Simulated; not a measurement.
# Zone-centre phonons of Ta2C: input and output

All numbers below come from DFT PBEsol, scalar-relativistic, plane waves, PAW.

Launched with:
```bash
dft run input.yaml --threads 1 --pin off --max-ram 3072MiB --backend cpu --events-out ev --progress --plain --runs-dir out
```

Input (bare energies are in eV):
```yaml
crystal:
  lattice:
    - [3.0958855143, 0.0, 0.0]
    - [-1.5479427572, 2.6811155025, 0.0]
    - [0.0, 0.0, 4.9201740837]
  atoms:
    - { symbol: Ta, position: [0.3333333333, 0.6666666667, 0.2528276349] }
    - { symbol: Ta, position: [0.6666666667, 0.3333333333, 0.7471723651] }
    - { symbol: C, position: [0.0, 0.0, 0.0] }
basis:
  ecutwfc: 420
kpoints:
  mp_grid: { grid: [18, 18, 8] }
hamiltonian:
  xc: pbesol
scf:
  occupations: { method: fermi_dirac, width: 0.15 }
output:
  eigenvalues: true
phonons:
  method: dfpt
  eigenvectors: true
```

The end of the output:
```
--- Phonons (Γ-DFPT): 4 representative perturbations + reference, on 695 of 2592 k-points (Σ response iterations 12) ---
  k mesh reduced under 2 symmetry operations, with k and −k counted as one. Each operation leaves every solved perturbation unchanged. A smaller set is not used because it would not reduce the number of displacements ...
  ASR residual: 5.425e-4 → 0.000e0 eV/Å²; symmetrization residual: 1.226e-6 eV/Å²
  ASR residual per site (eV/Å²): 5.43e-4 5.43e-4 6.99e-5
  Γ frequencies (cm⁻¹): 0.00 0.00 0.00 129.10 129.10 217.48 647.23 665.67 665.67
  non-analytic LO–TO correction: not included (Born effective charges unavailable; polar crystals: no LO–TO splitting at Γ)
```

Time: 5.5 min on 1 thread of AMD EPYC 7R43 64-Core Processor (Zen 3) (shared host), peak memory 1.8 GiB.

In a metal, frequencies and elastic constants depend on the k mesh and the smearing, soft modes and shear constants most. Spin–orbit coupling is left out, which can shift energies with elements as heavy as these.